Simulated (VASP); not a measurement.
Runs of VASP 6.6.1 on Sr3SnO. Symmetry: Pm-3m, No. 221, cubic system. The conventional cell has a = 5.120 Å, b = 5.120 Å, c = 5.120 Å, α = 90.00°, β = 90.00°, γ = 90.00°. Around Sn (site symmetry m-3m) lie 12 Sr at 3.62 Å. Sr (site symmetry 4/mmm) is surrounded by 2 O at 2.56 Å. Around O (site symmetry m-3m) lie 6 Sr at 2.56 Å. 

| level | gap on the mesh (eV) | pressure (GPa) | relaxed volume (Å³/atom) |
| --- | --- | --- | --- |
| optPBE-vdW | none | 0.0 | (b) |
| vdW-DF | none | 0.0 | (a) |
| optB88-vdW | none | 0.0 | 27.11 |
| rev-vdW-DF2 | none | 0.0 | 26.95 |
| vdW-DF-cx | none | 0.0 | 26.59 |

Alike in all rows: task relaxation of cell and atoms; potentials or basis VASP PAW PBE potentials, release 64 (Sn_d, Sr_sv, O); no spin polarisation; cell relaxed; k mesh 5 × 5 × 5; cutoff (eV) 600; smearing fermi-dirac 0.05 eV.

Question: Fill in the values left out.

Answer: (a) 28.58; (b) 27.68.

Caveats: the PAW data sets were made with another functional, which shifts forces and pressure a little.

A k mesh can miss the band edges, and the runs leave out spin-orbit coupling on Sn, Sr.

A gap of «none» marks a metal or a gap under the smearing width.

Cost: 5 timed runs behind this (inputs of 5 atoms) needed 4.5 to 25 min of wall time each (median 7.2 min), on one MPI rank of Intel Xeon Platinum 8488C (Sapphire Rapids). Of these: rev-vdW-DF2 cell relaxation, 4.5 min; optPBE-vdW cell relaxation, 25 min. Each time covers all that its run computed. The hosts were shared, so the times are rough.
